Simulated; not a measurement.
Independent-particle absorption of AlSbO4 (Cmmm, a = 6.354 Å, b = 6.551 Å, c = 3.050 Å, α = 90.00°, β = 90.00°, γ = 90.00°), no local fields or excitons, 0.1 eV broadening. Computed with an electronic-structure code, DFT PBE, scalar-relativistic, plane waves, PAW.

Cutoff 420 eV; k points 6×6×10 on the computed 6-atom cell (Γ-centred); Gaussian smearing, width 0.02 eV; no spin polarisation. The spectrum is summed on a 9×9×15 mesh.

```xyz
6
Lattice="3.1770 -3.2755 0.0000 3.1770 3.2755 0.0000 0.0000 0.0000 3.0499" Properties=species:S:1:pos:R:3 pbc="T T T"
Al    3.1770    0.0000    1.5249
Sb    0.0000    0.0000    0.0000
O     4.3724    0.0000    0.0000
O     3.1770   -1.9547    1.5249
O     3.1770    1.9547    1.5249
O     1.9815    0.0000    0.0000
```

(photon energy (eV), ε2,zz): (0.0, 0.00), (0.4, 0.00), (0.8, 0.00), (1.2, 0.00), (1.6, 0.00), (2.0, 0.00), (2.4, 0.00), (2.8, 0.04), (3.2, 0.14), (3.6, 0.78), (4.0, 1.16), (4.4, 1.42), (4.8, 1.82), (5.2, 2.22), (5.6, 1.91), (6.0, 1.65), (6.4, 1.03), (6.8, 1.83), (7.2, 3.52), (7.6, 4.39), (8.0, 4.90), (8.4, 5.21), (8.8, 5.47), (9.2, 4.90), (9.6, 5.34), (10.0, 5.43), (10.4, 5.50), (10.8, 5.70), (11.2, 2.82), (11.6, 2.20), (12.0, 2.61), (12.4, 3.29), (12.8, 3.50), (13.2, 3.13), (13.6, 2.91), (14.0, 2.99)

The strongest peak lies near 8.6 eV. ε∞ (xx, yy, zz) = 4.5, 4.1, 4.4.

Cost: 1 run of about 3.4 core-minutes, on Arm Neoverse V2 (shared hosts).